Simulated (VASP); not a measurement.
# Ti2O (P-3m1) in VASP: further runs, part 2 of 3

VASP 6.6.1. The steps go on from the part before.

### Step 4. Single point, RPBE

INCAR reads:

```
ALGO = Fast
EDIFF = 1E-6
ENCUT = 500
GGA = RP
ISIF = 2
ISMEAR = 0
LASPH = T
LCHARG = F
LREAL = F
LWAVE = F
NBANDS = 14
NELM = 80
PREC = Accurate
SIGMA = 0.05
```

KPOINTS reads:

```
k-points
0
Gamma
  10 10 6
```

POSCAR reads:

```
Ti2O
2.9194
    1.000000000000      0.000000000000      0.000000000000
   -0.500000000000      0.866025403782      0.000000000000
    0.000000000000      0.000000000000      1.614372816332
Ti O
2 1
Direct
    0.3333333333      0.6666666667      0.7212600000
    0.6666666667      0.3333333333      0.2787400000
    0.0000000000      0.0000000000      0.0000000000
```

Potentials or basis: VASP PAW PBE potentials, release 64 (Ti, O).

Run with:

```sh
$ cat potpaw_PBE.64/Ti/POTCAR potpaw_PBE.64/O/POTCAR > POTCAR
$ mpirun -np 1 vasp_std > vasp.out
```

OUTCAR:

```text
EDIFF = 1E-6
   ENCUT = 500
   GGA = RP
   ISIF = 2
   ISMEAR = 0
   LASPH = T
   LREAL = F
   NELM = 80
   PREC = Accurate

 ion  position               nearest neighbor table
   1  0.333  0.667  0.721-   3 2.14   3 2.14   3 2.14   2 2.68   2 2.68   2 2.68   2 3.12   2 3.12
                             2 3.12
   2  0.667  0.333  0.279-   3 2.14   3 2.14   3 2.14   1 2.68   1 2.68   1 2.68   1 3.12   1 3.12
                             1 3.12
   3  0.000  0.000  0.000-   1 2.14   2 2.14   1 2.14   2 2.14   2 2.14   1 2.14

  LATTYP: Found a hexagonal cell.
 ALAT       =     2.9194000000
 C/A-ratio  =     1.6143728163

  Lattice vectors:

 A1 = (   2.9194000000,   0.0000000000,   0.0000000000)
 A2 = (  -1.4597000000,   2.5282745638,   0.0000000000)
 A3 = (   0.0000000000,   0.0000000000,   4.7130000000)

Analysis of symmetry for initial positions (statically):
=====================================================================
 Subroutine PRICEL returns:
 Original cell was already a primitive cell.

 Routine SETGRP: Setting up the symmetry group for a
 hexagonal supercell.

 Subroutine GETGRP returns: Found 12 space group operations
 (whereof 12 operations were pure point group operations)
 out of a pool of 24 trial point group operations.

The static configuration has the point symmetry D_3d.

Analysis of symmetry for dynamics (positions and initial velocities):
=====================================================================
 Subroutine PRICEL returns:
 Original cell was already a primitive cell.

 Routine SETGRP: Setting up the symmetry group for a
 hexagonal supercell.

 Subroutine GETGRP returns: Found 12 space group operations
 (whereof 12 operations were pure point group operations)
 out of a pool of 24 trial point group operations.

The dynamic configuration has the point symmetry D_3d.

 Subroutine INISYM returns: Found 12 space group operations
 (whereof 12 operations are pure point group operations),
 and found     1 'primitive' translations

----------------------------------------------------------------------------------------

                                     Primitive cell

  volume of cell :      34.7869

  direct lattice vectors                    reciprocal lattice vectors
     2.919400000  0.000000000  0.000000000     0.342536138  0.197763331  0.000000000
    -1.459700000  2.528274564  0.000000000     0.000000000  0.395526662  0.000000000
     0.000000000  0.000000000  4.713000000     0.000000000  0.000000000  0.212179079

  length of vectors
     2.919400000  2.919400000  4.713000000     0.395526662  0.395526662  0.212179079

  position of ions in fractional coordinates (direct lattice)
     0.333333333  0.666666667  0.721260000
     0.666666667  0.333333333  0.278740000
     0.000000000  0.000000000  0.000000000

  ion indices of the primitive-cell ions
   primitive index   ion index
                 1           1
                 2           2
                 3           3

----------------------------------------------------------------------------------------

 KPOINTS: k-points

Automatic generation of k-mesh.
 Grid dimensions read from file:
 generate k-points for:   10   10    6

 Generating k-lattice:

  Cartesian coordinates                     Fractional coordinates (reciprocal lattice)
     0.034253614  0.019776333  0.000000000     0.100000000  0.000000000  0.000000000
     0.000000000  0.039552666  0.000000000     0.000000000  0.100000000  0.000000000
     0.000000000  0.000000000  0.035363180     0.000000000  0.000000000  0.166666667

  Length of vectors
     0.039552666  0.039552666  0.035363180

  Shift w.r.t. Gamma in fractional coordinates (k-lattice)
     0.000000000  0.000000000  0.000000000

 Subroutine IBZKPT returns following result:
 ===========================================

 Found     72 irreducible k-points:

 Following reciprocal coordinates:
            Coordinates               Weight
  0.000000  0.000000  0.000000      1.000000
  0.100000  0.000000  0.000000      6.000000
  0.200000  0.000000  0.000000      6.000000
  0.300000  0.000000  0.000000      6.000000
  0.400000  0.000000  0.000000      6.000000
  0.500000  0.000000  0.000000      3.000000
[... 42 lines left out ...]
 -0.100000  0.300000  0.333333     12.000000
  0.300000  0.100000  0.333333     12.000000
 [... further k-points ...]
   k-points           NKPTS =     72   k-points in BZ     NKDIM =     72   number of bands    NBANDS=     14
   number of dos      NEDOS =    301   number of ions     NIONS =      3
   total plane-waves  NPLWV =  20736
   dimension x,y,z NGX =    24 NGY =   24 NGZ =   36
   dimension x,y,z NGXF=    48 NGYF=   48 NGZF=   72
   ions per type =               2   1
   NGX,Y,Z   is equivalent  to a cutoff of  13.67, 13.67, 12.70 a.u.
   NGXF,Y,Z  is equivalent  to a cutoff of  27.33, 27.33, 25.40 a.u.
 SYSTEM =  unknown system
   PREC   = accura    normal or accurate (medium, high low for compatibility)
   ISTART =      0    job   : 0-new  1-cont  2-samecut
   ICHARG =      2    charge: 1-file 2-atom 10-const
   ISPIN  =      1    spin polarized calculation?
   LNONCOLLINEAR =      F non collinear calculations
   LSORBIT =      F    spin-orbit coupling
   LASPH  =      T    aspherical Exc in radial PAW
   ENCUT  =  500.0 eV  36.75 Ry    6.06 a.u.   5.32  5.32  8.59*2*pi/ulx,y,z
   NELM   =     80;   NELMIN=  2; NELMDL= -5     # of ELM steps
   EDIFF  = 0.1E-05   stopping-criterion for ELM
   LREAL  =      F    real-space projection
[... 7 lines left out ...]
   TEBEG  =    0.0;   TEEND  =   0.0 temperature during run
   PSTRESS=    0.0 pullay stress
   NELECT =      14.0000    total number of electrons
   NUPDOWN=      -1.0000    fix difference up-down
   EMIN   =  10.00;   EMAX   =-10.00  energy-range for DOS
   EFERMI =   0.00;   METHOD = LEGACY
   ISMEAR =     0;   SIGMA  =   0.05  broadening in eV -4-tet -1-fermi 0-gaus
   EFERMI_NEDOS =   21; number of points for ismear=-14 and -15
   IALGO  =     68    algorithm
   IMIX   =      4    mixing-type and parameters
     AMIX     =   0.40;   BMIX     =  1.00
     AMIX_MAG =   1.60;   BMIX_MAG =  1.00
  volume/ion in A,a.u.               =      11.60        78.25
  Fermi-wavevector in a.u.,A,eV,Ry     =   1.208683  2.284080 19.876950  1.460915
  Thomas-Fermi vector in A             =   2.344283
   LORBIT       =      0    0 simple, 1 ext, 2 COOP (PROOUT), +10 PAW based schemes
   GGA     = RP    functional components
   LHFCALC =     F    Hartree Fock is set to
   AEXX    =    0.0000 exact exchange contribution
   IVDW    =     0    specifies the selected vdW correction
   LEPSILON=     F    determine dielectric tensor
   LRPA    =     F    only Hartree local field effects (RPA)
 non-spin polarized calculation
 RMM-DIIS sequential band-by-band and
 Gauss-broadening in eV      SIGMA  =   0.05
  energy-cutoff  :      500.00
  volume of cell :       34.79
 maximum number of plane-waves:       905
 NGX is ok and might be reduce to    24
   NGX = 11   NGY = 11   NGZ = 17

 number of electron      13.9999997 magnetization

 Free energy of the ion-electron system (eV)
  ---------------------------------------------------
  ext. energy  EPLUGINS =         0.00000000
  ---------------------------------------------------
  free energy    TOTEN  =       -24.36711203 eV

  energy without entropy =      -24.36625966  energy(sigma->0) =      -24.36668585

 E-fermi :   5.2499     XC(G=0): -12.0078

 val. band max:        5.2458924918   @ k =   0.2000   0.0000   0.1667
 cond. band min:       5.2972101072   @ k =   0.1000   0.0000   0.3333
 fundamental gap:      0.0513176155
 Fermi energy:         5.2498792434

 k-point     1 :       0.0000    0.0000    0.0000
  band No.  band energies     occupation
      1     -15.9802      2.00000
      2      -2.2321      2.00000
      3      -0.3824      2.00000
      4      -0.3824      2.00000
      5       1.6020      2.00000
      6       4.8657      2.00000
      7       5.6455      0.00000
      8       5.6899      0.00000
      9       5.6899      0.00000
     10       6.1809      0.00000
     11       6.1809      0.00000
     12       6.6159      0.00000
     13       6.6159      0.00000
     14      10.7451      0.00000
[... 647 lines left out ...]
 k-point    40 :       0.2000    0.0000    0.3333
  band No.  band energies     occupation
      1     -15.7864      2.00000
      2      -2.1014      2.00000
      3      -1.3910      2.00000
      4      -0.5361      2.00000
      5       2.8445      2.00000
      6       3.9985      2.00000
      7       4.9994      2.00000
      8       5.7649      0.00000
      9       5.8073      0.00000
     10       6.4027      0.00000
     11       7.0795      0.00000
     12       7.2796      0.00000
     13       7.7054      0.00000
     14       8.9978      0.00000

 [... further k-points ...]
[... 5 lines left out ...]
  --------------------------------------------------------------------------------------
  -------------------------------------------------------------------------------------
  Total        2.8747223      2.8747223      4.1132608      0.0000000      0.0000000     -0.0000000
  in kB      132.4009793    132.4009793    189.4443028      0.0000000      0.0000000     -0.0000000
  external PRESSURE =     151.4154205 kB  Pullay stress =       0.0000000 kB

 VOLUME and BASIS-vectors are now :
 -----------------------------------------------------------------------------
  energy-cutoff  :      500.00
  volume of cell :       34.79
      direct lattice vectors                 reciprocal lattice vectors
     2.919400000  0.000000000  0.000000000     0.342536138  0.197763331  0.000000000
    -1.459700000  2.528274564  0.000000000     0.000000000  0.395526662  0.000000000
     0.000000000  0.000000000  4.713000000     0.000000000  0.000000000  0.212179079

 POSITION                                       TOTAL-FORCE (eV/Angst)
 -----------------------------------------------------------------------------------
     -0.00000      1.68552      3.39930        -0.000000      0.000000      0.689486
      1.45970      0.84276      1.31370         0.000000     -0.000000     -0.689486
      0.00000      0.00000      0.00000        -0.000000      0.000000      0.000000
 -----------------------------------------------------------------------------------
    total drift:                                0.000000      0.000000     -0.000000

  FREE ENERGIE OF THE ION-ELECTRON SYSTEM (eV)
  ---------------------------------------------------
  free  energy   TOTEN  =       -24.3671120306 eV

  energy  without entropy=      -24.3662596635  energy(sigma->0) =      -24.36668585
```

OSZICAR:

```text
N       E                     dE             d eps       ncg     rms          rms(c)
DAV:   1     0.727791978906E+02    0.72779E+02   -0.50969E+03  2016   0.918E+02
DAV:   2    -0.178123507933E+02   -0.90592E+02   -0.82665E+02  2416   0.185E+02
DAV:   3    -0.282448158358E+02   -0.10432E+02   -0.10211E+02  2580   0.676E+01
DAV:   4    -0.284801673697E+02   -0.23535E+00   -0.23510E+00  2266   0.103E+01
DAV:   5    -0.284828607099E+02   -0.26933E-02   -0.26931E-02  2410   0.115E+00    0.235E+01
RMM:   6    -0.246844810520E+02    0.37984E+01   -0.10831E+01  2117   0.262E+01    0.787E+00
RMM:   7    -0.244040493741E+02    0.28043E+00   -0.16212E+00  2403   0.924E+00    0.356E+00
RMM:   8    -0.243673518154E+02    0.36698E-01   -0.34667E-01  2550   0.328E+00    0.495E-01
RMM:   9    -0.243663564704E+02    0.99534E-03   -0.63015E-02  2778   0.177E+00    0.515E-01
RMM:  10    -0.243672843869E+02   -0.92792E-03   -0.14345E-02  2942   0.700E-01    0.140E-01
RMM:  11    -0.243677043044E+02   -0.41992E-03   -0.62161E-03  2295   0.695E-01    0.228E-01
RMM:  12    -0.243671480802E+02    0.55622E-03   -0.92772E-04  2491   0.310E-01    0.699E-02
RMM:  13    -0.243671045869E+02    0.43493E-04   -0.42540E-04  2817   0.121E-01    0.154E-02
RMM:  14    -0.243671087166E+02   -0.41297E-05   -0.53368E-05  2998   0.513E-02    0.830E-03
RMM:  15    -0.243671115068E+02   -0.27902E-05   -0.10386E-05  2530   0.201E-02    0.103E-03
RMM:  16    -0.243671120306E+02   -0.52380E-06   -0.16027E-06  1877   0.110E-02
   1 F= -.24367112E+02 E0= -.24366686E+02  d E =-.852367E-03
```

It took 22 s on 1 thread of Intel Xeon Platinum 8559C (Emerald Rapids), shared host; peak memory 0.17 GiB.

What came out:

```yaml
Free_energy: -24.3671 eV
Pressure: 15.1 GPa
Largest_force: 0.689 eV/Å
Band_gap_on_the_k_mesh: none (metal or under the smearing width)
```

Forces on the atoms (eV/Å):
```
Ti   0.000  0.000  0.689
Ti   0.000  0.000 -0.689
O    0.000  0.000  0.000
```

Caveat: so large a pressure means that the cell lies far from this level's equilibrium, or that cutoff or potentials fall short; the potentials were made for another functional, which shifts forces and pressure; semilocal functionals often make such compounds metallic where correlation or magnetic order opens a gap, which also shifts bond lengths.

### Step 5. Single point, RPBE

run.py reads:

```python
from ase.calculators.vasp import Vasp
from ase.dft.bandgap import bandgap
from ase.io import read

atoms = read('POSCAR')
calc = Vasp(
    directory='calc',
    xc='rpbe',
    pp='PBE',
    setups='minimal',
    prec='Accurate',
    encut=500,
    ediff=1e-06,
    ismear=0,
    sigma=0.05,
    lreal=False,
    lasph=True,
    nelm=100,
    algo='Fast',
    isif=2,
    lwave=False,
    lcharg=False,
    kpts=[10, 10, 6],
    gamma=True,
)
atoms.calc = calc

print('energy (eV):', atoms.get_potential_energy())
print('free energy (eV):', atoms.get_potential_energy(force_consistent=True))
print('forces (eV/A):')
print(atoms.get_forces())
print('stress (eV/A^3, Voigt):', atoms.get_stress())
print('Fermi level (eV):', calc.get_fermi_level())
gap, top, bottom = bandgap(calc)
print('band gap (eV):', gap, 'from (spin, k, band)', top, 'to', bottom)
```

POSCAR reads:

```
Ti2O
1.0
    2.9194000000      0.0000000000      0.0000000000
   -1.4597000000      2.5282745638      0.0000000000
    0.0000000000      0.0000000000      4.7130000000
Ti O
2 1
Direct
    0.3333333333      0.6666666667      0.7212600000
    0.6666666667      0.3333333333      0.2787400000
    0.0000000000      0.0000000000      0.0000000000
```

Run with:

```sh
$ python run.py
```

Wall time 22 s (1 thread of Intel Xeon Platinum 8559C (Emerald Rapids), shared host); peak memory 0.16 GiB.

It converged, with:

- Free energy: -24.3671 eV
- Pressure: 15.2 GPa
- Largest force: 0.689 eV/Å
- Band gap on the k mesh: none (metal or under the smearing width)

Forces on the atoms (eV/Å):
```
Ti   0.000  0.000  0.689
Ti   0.000  0.000 -0.689
O    0.000  0.000  0.000
```

Stress tensor (GPa, compression positive):
```
13.26  0.00  0.00
 0.00 13.26  0.00
 0.00  0.00 18.97
```

Levels at points of the mesh, in eV from the Fermi level:
```csv
k point,band 4,band 5,band 6,band 7,band 8,band 9,band 10,band 11
"(0.00, 0.00, 0.00)",-5.63,-3.65,-0.38,0.40,0.44,0.44,0.93,0.93
"(0.50, 0.00, 0.00)",-6.17,-2.77,-1.38,-0.46,1.23,1.67,2.93,3.25
"(0.00, 0.00, 0.50)",-5.73,-1.98,-1.52,0.10,0.10,1.40,1.96,1.97
"(0.50, 0.00, 0.50)",-6.07,-1.57,-1.39,-0.62,-0.38,0.80,2.90,3.19
```

Caveat: so large a pressure means that the cell lies far from this level's equilibrium, or that cutoff or potentials fall short; the potentials were made for another functional, which shifts forces and pressure; semilocal functionals often make such compounds metallic where correlation or magnetic order opens a gap, which also shifts bond lengths.

[end of part 2 of 3]
